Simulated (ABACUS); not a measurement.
# NaCl (Pm-3m) in ABACUS: notebook

One crystal, NaCl, is run at these levels: HCTH407; tasks: band structure, equation of state.

Program: ABACUS 3.10.1. These are calculated values, not measurements. Logs are shortened: lines on timing, memory, paths and dates and some standing lists are left out, and cuts for length are marked.

## Step 1: The structure

It takes space group Pm-3m (No. 221, cubic). Conventional cell: a = 3.502 Å, b = 3.502 Å, c = 3.502 Å, α = 90.00°, β = 90.00°, γ = 90.00°. Around Cl (site symmetry m-3m) lie 8 Na at 3.03 Å. Na (site symmetry m-3m) is surrounded by 8 Cl at 3.03 Å.

Measurements of this composition are mostly on another form, of space group No. 225.

## Step 2: Band structure, HCTH407

INPUT

```
INPUT_PARAMETERS
suffix              NaCl
calculation         nscf
basis_type          pw
pseudo_dir          ./
symmetry            -1
dft_functional      GGA_XC_HCTH_407
ecutwfc             89.0
pseudo_rcut         10
nspin               1
nbands              18
ks_solver           dav
smearing_method     fd
smearing_sigma      0.00367493
scf_thr             1e-08
scf_nmax            100
mixing_type         broyden
mixing_beta         0.7
init_chg            file
pw_diag_thr         1e-07
out_band            1
kpar                4
```

STRU

```
ATOMIC_SPECIES
Cl 35.4500 Cl.upf
Na 22.9898 Na.upf

LATTICE_CONSTANT
1.8897261246

LATTICE_VECTORS
3.5021900000 0.0000000000 0.0000000000
0.0000000000 3.5021900000 0.0000000000
0.0000000000 0.0000000000 3.5021900000

ATOMIC_POSITIONS
Direct

Cl
0.0
1
0.5000000000 0.5000000000 0.5000000000 1 1 1

Na
0.0
1
0.0000000000 0.0000000000 0.0000000000 1 1 1
```

KPT

```
K_POINTS
8
Line
0.00000000 0.00000000 0.00000000 10 // G
0.00000000 0.50000000 0.00000000 10 // X
0.50000000 0.50000000 0.00000000 10 // M
0.00000000 0.00000000 0.00000000 10 // G
0.50000000 0.50000000 0.50000000 10 // R
0.00000000 0.50000000 0.00000000 1 // X
0.50000000 0.50000000 0.00000000 10 // M
0.50000000 0.50000000 0.50000000 1 // R
```

Potentials or basis: PseudoDojo NC SR 0.4.1 PBE standard, plane waves.

Launch:

```sh
OMP_NUM_THREADS=1 mpirun -np 4 abacus > log
```

running log:

```text
ABACUS v3.10.1

               Atomic-orbital Based Ab-initio Computation at UStc

 ------------------------------------------------------------------------------------

 READING GENERAL INFORMATION
                           global_out_dir = OUT.NaCl/
                           global_in_card = INPUT
                               pseudo_dir = ./
[... 8 lines left out ...]

 READING ATOM TYPE 1
                               atom label = Cl
                      L=0, number of zeta = 1
                      L=1, number of zeta = 1
                      L=2, number of zeta = 1
             number of atom for this type = 1

 READING ATOM TYPE 2
                               atom label = Na
                      L=0, number of zeta = 1
                      L=1, number of zeta = 1
                      L=2, number of zeta = 1
             number of atom for this type = 1

                        TOTAL ATOM NUMBER = 2
DIRECT COORDINATES
    atom                   x                   y                   z     mag                  vx                  vy                  vz
taud_Cl1            0.5000000000        0.5000000000        0.5000000000  0.0000        0.0000000000        0.0000000000        0.0000000000
taud_Na1            0.0000000000        0.0000000000        0.0000000000  0.0000        0.0000000000        0.0000000000        0.0000000000

                          Volume (Bohr^3) = 289.878
                             Volume (A^3) = 42.9555

 Lattice vectors: (Cartesian coordinate: in unit of a_0)
             +3.50219                  +0                  +0
                   +0            +3.50219                  +0
                   +0                  +0            +3.50219
 Reciprocal vectors: (Cartesian coordinate: in unit of 2 pi/a_0)
            +0.285536                  -0                  +0
                   -0           +0.285536                  -0
                   +0                  -0           +0.285536
 The esolver type has been set to : ksdft_pw

                PAO radial cut off (Bohr) = 10

 Read in pseudopotential file is Cl.upf
                     pseudopotential type = NC
          exchange-correlation functional = PBE
                 nonlocal core correction = 1
                        valence electrons = 7
                                     lmax = 2
                           number of zeta = 2
                     number of projectors = 6
                           L of projector = 0
                           L of projector = 0
                           L of projector = 1
                           L of projector = 1
                           L of projector = 2
                           L of projector = 2
 XC functional updated to : GGA_XC_HCTH_407
          exchange-correlation functional = GGA_XC_HCTH_407
                PAO radial cut off (Bohr) = 10

 Read in pseudopotential file is Na.upf
                     pseudopotential type = NC
          exchange-correlation functional = PBE
                 nonlocal core correction = 0
                        valence electrons = 9
                                     lmax = 1
                           number of zeta = 3
                     number of projectors = 4
                           L of projector = 0
                           L of projector = 0
                           L of projector = 1
                           L of projector = 1
 XC functional updated to : GGA_XC_HCTH_407
          exchange-correlation functional = GGA_XC_HCTH_407
     initial pseudo atomic orbital number = 9

 SETUP THE ELECTRONS NUMBER
            electron number of element Cl = 7
      total electron number of element Cl = 7
            electron number of element Na = 9
      total electron number of element Na = 9
            AUTOSET number of electrons:  = 16
                           occupied bands = 8
                                   NBANDS = 18
                                   NLOCAL = 18

%%%%%%%%%%%%%%%%%%%%%%%%%%%%%%%%%%%%%%%%%%%%%%%%%%%%%%%%%%%%%%%%%%%%%%%%%%%%%%%%%%%%%%%%%%%%%%%%%%%%%%%%%%
 Warning: the number of valence electrons in pseudopotential > 1 for Na: [Ne] 3s1
 Pseudopotentials with additional electrons can yield (more) accurate outcomes, but may be less efficient.
 If you're confident that your chosen pseudopotential is appropriate, you can safely ignore this warning.
%%%%%%%%%%%%%%%%%%%%%%%%%%%%%%%%%%%%%%%%%%%%%%%%%%%%%%%%%%%%%%%%%%%%%%%%%%%%%%%%%%%%%%%%%%%%%%%%%%%%%%%%%%

 SETUP THE PLANE WAVE BASIS
 energy cutoff for charge/potential (unit:Ry) = 356
            fft grid for charge/potential = [ 40, 40, 40 ]
                        fft grid division = [ 1, 1, 1 ]
        big fft grid for charge/potential = [ 40, 40, 40 ]
                                     nbxx = 64000
                                     nrxx = 64000

 SETUP PLANE WAVES FOR CHARGE/POTENTIAL
                    number of plane waves = 32795
                         number of sticks = 1237

 PARALLEL PW FOR CHARGE/POTENTIAL
     PROC   COLUMNS(POT)             PW
        1           1237          32795
 --------------- sum -------------------
        1           1237          32795
                            number of |g| = 331
                                  max |g| = 32.1231
                                  min |g| = 0

----------- Double Check Mixing Parameters Begin ------------
mixing_type: broyden
mixing_beta: 0.7
mixing_gg0: 1
mixing_gg0_min: 0.1
mixing_ndim: 8
----------- Double Check Mixing Parameters End ------------

 SETUP K-POINTS
                                    nspin = 1
                                   nkstot = 62
K-POINTS DIRECT COORDINATES
 KPOINTS    DIRECT_X    DIRECT_Y    DIRECT_Z  WEIGHT
       1  0.00000000  0.00000000  0.00000000  1.0000
       2  0.00000000  0.05000000  0.00000000  1.0000
       3  0.00000000  0.10000000  0.00000000  1.0000
       4  0.00000000  0.15000000  0.00000000  1.0000
       5  0.00000000  0.20000000  0.00000000  1.0000
       6  0.00000000  0.25000000  0.00000000  1.0000
[... 22 lines left out ...]
      29  0.10000000  0.10000000  0.00000000  1.0000
      30  0.05000000  0.05000000  0.00000000  1.0000
[... 32 further k points ...]

           k-point number in this process = 16
       minimum distributed K point number = 15

[... K-POINTS CARTESIAN COORDINATES: 16 rows ...]

[... K-POINTS DIRECT COORDINATES: 16 rows ...]

 SETUP PLANE WAVES FOR WAVE FUNCTIONS
     energy cutoff for wavefunc (unit:Ry) = 89
              fft grid for wave functions = [ 40, 40, 40 ]
                    number of plane waves = 4945
                         number of sticks = 349

 PARALLEL PW FOR WAVE FUNCTIONS
     PROC   COLUMNS(POT)             PW
        1            349           4945
 --------------- sum -------------------
        1            349           4945

 SETUP NONLOCAL PSEUDOPOTENTIALS IN PLANE WAVE BASIS
 Cl non-local projectors:
 projector 1 L=0
 projector 2 L=0
 projector 3 L=1
 projector 4 L=1
 projector 5 L=2
 projector 6 L=2
 Na non-local projectors:
 projector 1 L=0
 projector 2 L=0
 projector 3 L=1
 projector 4 L=1
      TOTAL NUMBER OF NONLOCAL PROJECTORS = 26

 Init Non-Local PseudoPotential table :
 Init Non-Local-Pseudopotential done.

                                     npwx = 4116

 Make real space PAO into reciprocal space.
       max mesh points in Pseudopotential = 1001
     dq(describe PAO in reciprocal space) = 0.01
                                    max q = 1136

 number of pseudo atomic orbitals for Cl is 2

 number of pseudo atomic orbitals for Na is 3
WARNING: norm of atomic wavefunction # 3 of atomic type Na is 0.996862, renormalized

 -------------------------------------------
 NONSELF-CONSISTENT
 -------------------------------------------
                                 init_chg = file
 try to read charge from file
 Read in the charge density: OUT.NaCl//NaCl-CHARGE-DENSITY.restart

 PW ALGORITHM --------------- ION=   1  ELEC=   1--------------------------------
 k(1/62) Iter steps (avg)=17 threshold=1e-07
 k(2/62) Iter steps (avg)=20 threshold=1e-07
 k(3/62) Iter steps (avg)=15 threshold=1e-07
 k(4/62) Iter steps (avg)=13 threshold=1e-07
 k(5/62) Iter steps (avg)=13 threshold=1e-07
 k(6/62) Iter steps (avg)=13 threshold=1e-07
 k(7/62) Iter steps (avg)=12 threshold=1e-07
 k(8/62) Iter steps (avg)=12 threshold=1e-07
 k(9/62) Iter steps (avg)=13 threshold=1e-07
 k(10/62) Iter steps (avg)=13 threshold=1e-07
 k(11/62) Iter steps (avg)=17 threshold=1e-07
 k(12/62) Iter steps (avg)=16 threshold=1e-07
 k(13/62) Iter steps (avg)=19 threshold=1e-07
 k(14/62) Iter steps (avg)=16 threshold=1e-07
 k(15/62) Iter steps (avg)=17 threshold=1e-07
 k(16/62) Iter steps (avg)=15 threshold=1e-07
[... levels at 16 k points of this process ...]

 Density error is 0.00000000000
                          Error Threshold = 1.00000000000e-07
----------------------------------------------------------
     Energy           Rydberg                 eV
----------------------------------------------------------
 E_KohnSham     -125.1681538540      -1703.0001005548
 E_KS(sigma->0) -125.1681538540      -1703.0001005548
 E_Harris       -125.1681538540      -1703.0001005548
 E_band         -17.3564733204       -236.1469343425
 E_one_elec     -70.5250505951       -959.5425398320
 E_Hartree      40.0461556004        544.8558991603
 E_xc           -23.6889824876       -322.3051416529
 E_Ewald        -71.0002763717       -966.0083182301
 E_entropy(-TS) 0.0000000000         0.0000000000
 E_descf        0.0000000000         0.0000000000
 E_exx          0.0000000000         0.0000000000
 E_Fermi        0.3007006188         4.0912418075
----------------------------------------------------------

 charge density convergence is achieved
 final etot is -1703.0001006 eV
 EFERMI = 4.0912418075 eV

 STATE ENERGY(eV) AND OCCUPATIONS    NSPIN == 1
 1/16 kpoint (Cartesian) = 0.0000 0.0000 0.0000 (4067 pws)
       1       -48.8117      0.0322581
       2       -20.5050      0.0322581
       3       -20.5050      0.0322581
       4       -20.5050      0.0322581
       5       -11.1219      0.0322581
       6        1.74973      0.0322581
[... 10 lines left out ...]
      17        18.4942        0.00000
      18        22.3500        0.00000

 2/16 kpoint (Cartesian) = 0.0000 0.014277 0.0000 (4083 pws)
       1       -48.8116      0.0322581
       2       -20.5058      0.0322581
       3       -20.5049      0.0322581
       4       -20.5049      0.0322581
       5       -11.1143      0.0322581
       6        1.67201      0.0322581
[... 10 lines left out ...]
      17        18.8369        0.00000
      18        21.9796        0.00000

 3/16 kpoint (Cartesian) = 0.0000 0.028554 0.0000 (4064 pws)
       1       -48.8115      0.0322581
       2       -20.5082      0.0322581
       3       -20.5047      0.0322581
       4       -20.5047      0.0322581
       5       -11.0923      0.0322581
       6        1.45825      0.0322581
[... 10 lines left out ...]
      17        19.3192        0.00000
      18        21.2075        0.00000

 4/16 kpoint (Cartesian) = 0.0000 0.042830 0.0000 (4076 pws)
       1       -48.8114      0.0322581
       2       -20.5119      0.0322581
       3       -20.5044      0.0322581
       4       -20.5044      0.0322581
       5       -11.0575      0.0322581
       6        1.15349      0.0322581
[... 10 lines left out ...]
      17        19.7607        0.00000
      18        20.3453        0.00000

 5/16 kpoint (Cartesian) = 0.0000 0.057107 0.0000 (4096 pws)
       1       -48.8112      0.0322581
       2       -20.5166      0.0322581
       3       -20.5040      0.0322581
       4       -20.5040      0.0322581
       5       -11.0130      0.0322581
       6       0.806197      0.0322581
[... 10 lines left out ...]
      17        20.1430        0.00000
      18        20.1430        0.00000

 6/16 kpoint (Cartesian) = 0.0000 0.071384 0.0000 (4100 pws)
       1       -48.8110      0.0322581
       2       -20.5217      0.0322581
       3       -20.5035      0.0322581
       4       -20.5035      0.0322581
       5       -10.9626      0.0322581
       6       0.456492      0.0322581
[... 10 lines left out ...]
      17        20.4675        0.00000
      18        20.4675        0.00000

[... levels at 10 further k points ...]

 --------------------------------------------
 !FINAL_ETOT_IS -1703.000100554759 eV
 --------------------------------------------

 Output bands in file: OUT.NaCl/BANDS_1.dat
```

Wall time 5.1 s (4 MPI ranks of Intel Xeon Platinum 8488C (Sapphire Rapids), shared host); peak memory 0.4 GiB.

Results:

```
Band gap along the path : 4.71 eV, indirect (least direct gap 5.16 eV)
```

Levels at the corners of the path, in eV from the Fermi level:
```tsv
point	band 6	band 7	band 8	band 9	band 10	band 11
Γ	-2.34	-2.34	-2.34	2.82	7.26	7.26
X	-4.60	-2.12	-2.12	5.73	7.28	8.92
M	-4.00	-4.00	-1.88	4.31	8.47	9.88
Γ	-2.34	-2.34	-2.34	2.82	7.26	7.26
R	-3.62	-3.62	-3.62	5.87	5.87	5.87
X	-4.60	-2.12	-2.12	5.73	7.28	8.92
M	-4.00	-4.00	-1.88	4.31	8.47	9.88
R	-3.62	-3.62	-3.62	5.87	5.87	5.87
```

Caveat: the density is read from an earlier self-consistent run, whose mesh may be coarse; the potentials were made for another functional, which shifts forces and pressure.

## Step 3: Equation of state, HCTH407, 20.19 Å³/atom (volume scaled by 0.94)

INPUT

```
INPUT_PARAMETERS
suffix              NaCl
calculation         scf
basis_type          pw
pseudo_dir          ./
symmetry            1
dft_functional      GGA_XC_HCTH_407
ecutwfc             89
pseudo_rcut         10
nspin               1
nbands              12
ks_solver           dav
smearing_method     fd
smearing_sigma      0.00367493
scf_thr             1e-08
scf_nmax            100
mixing_type         broyden
mixing_beta         0.7
cal_force           1
cal_stress          1
kpar                4
```

STRU

```
ATOMIC_SPECIES
Cl 35.4500 Cl.upf
Na 22.9898 Na.upf

LATTICE_CONSTANT
6.4830771307

LATTICE_VECTORS
1.0000000000 0.0000000000 0.0000000000
0.0000000000 1.0000000000 0.0000000000
0.0000000000 0.0000000000 1.0000000000

ATOMIC_POSITIONS
Cartesian

Cl
0.0
1
0.5000000000 0.5000000000 0.5000000000 1 1 1

Na
0.0
1
0.0000000000 0.0000000000 0.0000000000 1 1 1
```

KPT

```
K_POINTS
0
Gamma
6 6 6 0 0 0
```

Potentials or basis: PseudoDojo NC SR 0.4.1 PBE standard, plane waves.

Launch:

```sh
OMP_NUM_THREADS=1 mpirun -np 4 abacus > log
```

Run time: 3.9 s. Hardware: 4 MPI ranks of Intel Xeon Platinum 8488C (Sapphire Rapids), shared host; peak memory 0.32 GiB.

It converged, with:

| Property | Result |
| --- | --- |
| Free energy | -1703.2292 eV |
| Pressure | 5.3 GPa |
| Band gap on the k mesh | 4.95 eV, indirect (least direct gap 5.46 eV) |

Caveat: the potentials were made for another functional, which shifts forces and pressure.

## Step 4: Equation of state, HCTH407, 21.05 Å³/atom (volume scaled by 0.98)

INPUT is that of step 3.

STRU, as its differences from that of step 3:

```diff
@@ -5,3 +5,3 @@
 LATTICE_CONSTANT
-6.4830771307
+6.5737612830
```

KPT is that of step 3.

Launch:

```sh
OMP_NUM_THREADS=1 mpirun -np 4 abacus > log
```

Run time: 4.1 s. Hardware: 4 MPI ranks of Intel Xeon Platinum 8488C (Sapphire Rapids), shared host; peak memory 0.36 GiB.

It converged, with:

| Quantity | Value |
| --- | --- |
| Free energy | -1703.2778 eV |
| Pressure | 3.8 GPa |
| Band gap on the k mesh | 4.79 eV, indirect (least direct gap 5.26 eV) |

Caveat: the potentials were made for another functional, which shifts forces and pressure.

## Step 5: Equation of state, HCTH407, 21.91 Å³/atom (volume scaled by 1.02)

INPUT is that of step 4.

STRU, as its differences from that of step 4:

```diff
@@ -5,3 +5,3 @@
 LATTICE_CONSTANT
-6.5737612830
+6.6620102199
```

KPT is that of step 4.

Launch:

```sh
OMP_NUM_THREADS=1 mpirun -np 4 abacus > log
```

Wall time 4.9 s (4 MPI ranks of Intel Xeon Platinum 8488C (Sapphire Rapids), shared host); peak memory 0.36 GiB.

It converged, with:

```
Free energy            : -1703.3114 eV
Pressure               : 2.1 GPa
Band gap on the k mesh : 4.64 eV, indirect (least direct gap 5.08 eV)
```

Caveat: the potentials were made for another functional, which shifts forces and pressure.

## Step 6: Equation of state, HCTH407, 22.77 Å³/atom (volume scaled by 1.06)

INPUT is that of step 5.

STRU, as its differences from that of step 5:

```diff
@@ -5,3 +5,3 @@
 LATTICE_CONSTANT
-6.6620102199
+6.7479811243
```

KPT is that of step 5.

Potentials or basis: PseudoDojo NC SR 0.4.1 PBE standard, plane waves.

Launch:

```sh
OMP_NUM_THREADS=1 mpirun -np 4 abacus > log
```

It took 5 s on 4 MPI ranks of Intel Xeon Platinum 8488C (Sapphire Rapids), shared host; peak memory 0.36 GiB.

The run converged. Its results:

| Property | Result |
| --- | --- |
| Free energy | -1703.3284 eV |
| Pressure | 1.1 GPa |
| Band gap on the k mesh | 4.50 eV, indirect (least direct gap 4.91 eV) |

Caveat: the potentials were made for another functional, which shifts forces and pressure.

## Step 7: Equation of state, HCTH407

This step only gathers the single runs of the series.

What came out:

```
Equilibrium volume : 23.18 Å³/atom (rough: see the caveat)
Bulk modulus       : 44 GPa (rough)
```

Energy against volume, from the lowest point:
```csv
volume (Å³/atom),energy (meV/atom)
20.189,49.62
21.048,25.33
21.907,8.50
22.766,0.00
```

Caveat: the fit is doubtful: noisy points or a state that changes with volume; the minimum lies near or beyond the end of the volumes run; the potentials were made for another functional, which shifts forces and pressure.
